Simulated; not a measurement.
Bi2Te2Se: what changed settings do

The reference input for the program (plane-wave DFT with PAW):

```yaml
crystal:
  lattice:
    - [2.1609687617, 1.2476358963, 10.5855712543]
    - [-2.1609687617, 1.2476358963, 10.5855712543]
    - [0.0, -2.4952717926, 10.5855712543]
  atoms:
    - { symbol: Bi, position: [0.60827876, 0.60827876, 0.60827876] }
    - { symbol: Bi, position: [0.39172124, 0.39172124, 0.39172124] }
    - { symbol: Te, position: [0.21959513, 0.21959513, 0.21959513] }
    - { symbol: Te, position: [0.78040487, 0.78040487, 0.78040487] }
    - { symbol: Se, position: [0.0, 0.0, 0.0] }
basis:
  ecutwfc: 420
kpoints:
  mp_grid: { grid: [6, 6, 6] }
hamiltonian:
  xc: pbe
scf:
  occupations: { method: gaussian, width: 0.1 }
output:
  forces: true
  stress: true
  eigenvalues: true
```

Command:

```bash
dft run input.yaml --threads 1 --pin off --max-ram 1331MiB --backend cpu --events-out ev --progress --plain --runs-dir out
```

The run converges in 7 SCF iterations on 32 irreducible k-points: pressure 0.86 GPa, largest force 0.141 eV/Å, gap on the sampled k-points 0.48 eV.

Settings here are deliberately varied, not converged. Each trial's input is given as a difference from the reference's; energies are extrapolated to zero smearing where there is one, and pressure is positive in compression.

Trial 1:

```diff
-basis:
-  ecutwfc: 420
+basis: {}
 kpoints:
-  mp_grid: { grid: [6, 6, 6] }
+  mp_grid: { grid: [3, 3, 3] }
 scf:
-  occupations: { method: gaussian, width: 0.1 }
+  occupations: { method: fermi_dirac, width: "0.01 Ry" }
+  mixing: { ndim: 1 }
+  initial_density: { chi_scale: 0, normalization: atom }
+  max_iter: 80
+  convergence: { dr2_threshold: "1e-6 eV" }
 output:
+  efg: {}
```

The run converges in 16 SCF iterations on 6 irreducible k-points: energy 15.5 meV per atom above the reference, pressure 0.91 GPa, largest force 0.099 eV/Å. It warns that the SCF threshold is loose for the forces; that field gradients leave spin–orbit coupling out; that the SCF threshold is loose for the stress.

Trial 2:

```diff
 basis:
+  ecutrho_ratio: 10
 kpoints:
-  mp_grid: { grid: [6, 6, 6] }
+  mp_grid: { grid: [3, 3, 3] }
 scf:
-  occupations: { method: gaussian, width: 0.1 }
+  occupations: { method: gaussian, width: "0.01 Ry" }
```

The run converges in 7 SCF iterations on 6 irreducible k-points: energy 14.7 meV per atom above the reference, pressure 0.91 GPa, largest force 0.094 eV/Å, gap on the sampled k-points 0.48 eV.

Trial 3:

```diff
 hamiltonian:
-  xc: pbe
+  xc: pbesol
```

The run converges in 8 SCF iterations on 32 irreducible k-points: pressure -1.48 GPa, largest force 0.058 eV/Å, gap on the sampled k-points 0.41 eV.

Trial 4:

```diff
 kpoints:
-  mp_grid: { grid: [6, 6, 6] }
+  mp_grid: { grid: [3, 3, 3], shift: [0.25, 0.25, 0.25] }
 scf:
+  max_iter: 300
 output:
+  dos: { method: smearing }
```

The run converges in 7 SCF iterations on 10 irreducible k-points: energy 14.7 meV per atom above the reference, pressure 0.91 GPa, largest force 0.094 eV/Å, gap on the sampled k-points 0.56 eV.

Trial 5:

```diff
 kpoints:
-  mp_grid: { grid: [6, 6, 6] }
+  mp_grid: { grid: [1, 1, 4] }
 scf:
+  n_extra_bands: 20
+  mixing: { algorithm: anderson }
+  initial_density: { chi_scale: 0, normalization: atom }
+  convergence: { dr2_threshold: "1e-12 eV" }
+  max_iter: 93
```

The run converges in 14 SCF iterations on 3 irreducible k-points: energy 1.14 eV per atom above the reference, pressure 8.30 GPa, largest force 0.459 eV/Å, gap on the sampled k-points 0.42 eV. It warns that the mesh lowers the symmetry.

Trial 6:

```diff
 kpoints:
-  mp_grid: { grid: [6, 6, 6] }
+  mp_grid: { grid: [1, 1, 4] }
 hamiltonian:
-  xc: pbe
+  xc: lda
+accuracy: high
```

The run converges in 11 SCF iterations on 3 irreducible k-points: pressure 4.74 GPa, largest force 0.759 eV/Å. It warns that the mesh lowers the symmetry.

Trial 7 (atoms moved):

```diff
 crystal:
   atoms:
-    - { symbol: Bi, position: [0.60827876, 0.60827876, 0.60827876] }
-    - { symbol: Bi, position: [0.39172124, 0.39172124, 0.39172124] }
-    - { symbol: Te, position: [0.21959513, 0.21959513, 0.21959513] }
-    - { symbol: Te, position: [0.78040487, 0.78040487, 0.78040487] }
-    - { symbol: Se, position: [0.0, 0.0, 0.0] }
+    - { symbol: Bi, position: [0.6026425845, 0.6183151065, 0.6037684886] }
+    - { symbol: Bi, position: [0.3802465564, 0.3952078101, 0.403787632] }
+    - { symbol: Te, position: [0.2141663579, 0.2131842512, 0.232704886] }
+    - { symbol: Te, position: [0.7869572417, 0.7843938778, 0.7698971192] }
+    - { symbol: Se, position: [0.0075306385, -0.0020367942, -0.0027847075] }
 kpoints:
-  mp_grid: { grid: [6, 6, 6] }
+  mp_grid: { grid: [3, 3, 3] }
```

The run converges in 7 SCF iterations on 14 irreducible k-points: energy 20.2 meV per atom above the reference, pressure 1.22 GPa, largest force 0.398 eV/Å, gap on the sampled k-points 0.47 eV.

Trial 8:

```diff
 kpoints:
-  mp_grid: { grid: [6, 6, 6] }
+  mp_grid: { grid: [3, 3, 3] }
 hamiltonian:
+  dispersion: d3bj
 scf:
+  lower_state_search: standard
```

The run converges in 7 SCF iterations on 6 irreducible k-points: pressure -1.07 GPa, largest force 0.058 eV/Å, gap on the sampled k-points 0.48 eV.

Trial 9:

```diff
 basis:
-  ecutwfc: 420
+  ecutwfc: 280
 scf:
-  occupations: { method: gaussian, width: 0.1 }
+  occupations: { method: fixed }
```

The run converges in 8 SCF iterations on 32 irreducible k-points: energy 188 meV per atom above the reference, pressure 0.89 GPa, largest force 0.143 eV/Å, gap on the sampled k-points 0.48 eV. It warns that the cutoff lies under the recommended one, 420 eV for these potentials.

Wall-clock times with 5 atoms in the input: LDA single point, 3 s; PBE+D3(BJ) single point, 4 s; PBE single point (7 runs), 5 to 14 s each; PBEsol single point, 15 s. They ran on one thread (processor not recorded). Each time covers all that its run computed. The program was a development build.
